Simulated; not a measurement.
Input and command of a calculation (plane waves; scalar-relativistic PAW potentials unless the input names others):

```yaml
crystal:
  lattice:
    - [1.9378038148, -5.273903262, 0.0]
    - [1.9378038148, 5.273903262, 0.0]
    - [0.0, 0.0, 3.8644449725]
  atoms:
    - { symbol: Sn, position: [0.88342317, 0.11657683, 0.75] }
    - { symbol: Sn, position: [0.11657683, 0.88342317, 0.25] }
    - { symbol: S, position: [0.6411340952, 0.3588659048, 0.75] }
    - { symbol: S, position: [0.3588659048, 0.6411340952, 0.25] }
basis:
  ecutwfc: 420
kpoints:
  mp_grid: { grid: [12, 12, 12] }
hamiltonian:
  xc: pbe
  pseudopotentials: { kind: nc }
scf:
  occupations: { method: gaussian, width: 0.1 }
  max_iter: 50
output:
  forces: true
  eigenvalues: true
  stress: true
magnetization:
  spin_polarized: true
  spin_orbit: true
```

```bash
dft run input.yaml --threads 1 --pin off --max-ram 2560MiB --backend cpu --events-out ev --progress --plain --runs-dir out
```

Task: What is wrong with this input?

Result: The program refuses it, because of spin-orbit coupling on scalar files and without noncollinear: true (magnetization: not typed → {"spin_polarized": true, "spin_orbit": true}; hamiltonian.pseudopotentials: not typed → {"kind": "nc"}). Without those keys it is accepted.

Abridged log:
```
Error: 2 input errors — fix all and re-run
  1. inconsistent input (magnetization.spin_orbit, magnetization.noncollinear): true requires noncollinear: true — spin–orbit coupling acts on 2-spinor wavefunctions; set both flags
  2. inconsistent input (magnetization.spin_orbit, hamiltonian.pseudopotentials.kind): true requires a fully-relativistic hamiltonian.pseudopotentials.kind (nc_fr or paw_fr), or kind: all_electron without datasets and paw, which then solves Dirac's equation on LAPW. paw_fr resolves this project's PAW files (source: dft) by j as it reads them
```